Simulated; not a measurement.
# LaI (P6_3/mmc): zero-pressure volume and bulk modulus with r²SCAN + D4

An exercise on one series of results from a longer session: the logs are not shown, and one member is left open.

Computed with an electronic-structure code (DFT r²SCAN + D4, scalar-relativistic, plane waves, PAW, unless a step's input says otherwise).

1 further run of the same task is left out (set aside as unsound or not needed).

### Starting point

The structure is hexagonal, space group P6_3/mmc (No. 194). The conventional cell has a = 3.938 Å, b = 3.938 Å, c = 9.667 Å, α = 90.00°, β = 90.00°, γ = 120.00°. Around La (site symmetry -3m) lie 6 I at 3.32 Å. I (site symmetry -6m2) has 6 La at 3.32 Å as nearest neighbours.

Structure file:

```cif
data_structure
_symmetry_space_group_name_H-M 'P6_3/mmc'
_symmetry_Int_Tables_number 194
_cell_length_a 3.9383
_cell_length_b 3.9383
_cell_length_c 9.6672
_cell_angle_alpha 90.000
_cell_angle_beta 90.000
_cell_angle_gamma 120.000
_cell_volume 129.85
loop_
_atom_site_label
_atom_site_type_symbol
_atom_site_symmetry_multiplicity
_atom_site_Wyckoff_symbol
_atom_site_fract_x
_atom_site_fract_y
_atom_site_fract_z
_atom_site_occupancy
La1 La 2 a 0.00000 0.00000 0.00000 1
I1 I 2 c 0.33333 0.66667 0.25000 1
```

At PBE, an earlier run found 1.10 GPa for this cell of 32.463 Å³/atom (8×8×4 mesh), no gap.

Set-up of the first run:

Input file input.yaml:

```yaml
crystal:
  lattice:
    - [3.9383017191, 0.0, 0.0]
    - [-1.9691508596, 3.4106693365, 0.0]
    - [0.0, 0.0, 9.6671703696]
  atoms:
    - { symbol: La, position: [0.0, 0.0, 0.0] }
    - { symbol: La, position: [0.0, 0.0, 0.5] }
    - { symbol: I, position: [0.3333333333, 0.6666666667, 0.25] }
    - { symbol: I, position: [0.6666666667, 0.3333333333, 0.75] }
basis:
  ecutwfc: 500
  ecutrho_ratio: 4
kpoints:
  mp_grid: { grid: [8, 8, 4] }
hamiltonian:
  xc: r2scan
  dispersion: d4
scf:
  occupations: { method: gaussian, width: 0.05 }
output:
  forces: true
  stress: true
  eigenvalues: true
relax:
  f_tol: 0.02
  max_steps: 40
  cell: { stress_tol: 0.2, fix: [volume] }
```

Launch:

```console
$ dft run input.yaml --threads 4 --pin off --max-ram 6144MiB --backend cpu --events-out ev --progress --plain --runs-dir out
```

Steps of the session up to this table: At the given cell; Stepping to 32.668 Å³/atom; Stepping to 33.109 Å³/atom; Volume × 0.98 of the new zero; Volume × 1.02 of the new zero; Volume × 0.96 of the new zero; Volume × 1.04 of the new zero.

One of the session's tables, all rows but one given; the rest of the session is left out.

It belongs to the step «Energy and pressure against volume». 

| volume (Å³/atom) | energy (meV/atom) | pressure (GPa) |
| --- | --- | --- |
| 31.785 | 8.28 | 2.05 |
| 32.447 | 2.02 | 0.97 |
| 33.109 | 0.00 | 0.00 |
| 33.771 | ? | ? |
| 34.433 | 6.94 | -1.63 |

Estimate the missing values for volume (Å³/atom) = 33.771.

Worked estimate for «energy (meV/atom)». A straight line through the neighbours (33.109, 0.00) and (34.433, 6.94) gives 0.00 + (6.94 − 0.00) × (33.771 − 33.109) / (34.433 − 33.109) = 3.47; a parabola fitted to 3 rows on both sides gives 1.64.

As computed: energy (meV/atom): 1.78; pressure (GPa): -0.86. In «energy (meV/atom)» the line misses by +1.69 and the parabola by -0.14.

Cost: 8 of the runs behind this (inputs of 4 atoms) needed 7.1 to 11 s of wall time each (median 7.9 s), on 4 threads of Intel Xeon Platinum 8559C (Emerald Rapids). Of these: PBE fixed-volume relaxation, 7.1 s. The hosts were shared, so the times are rough. The program was a development build.
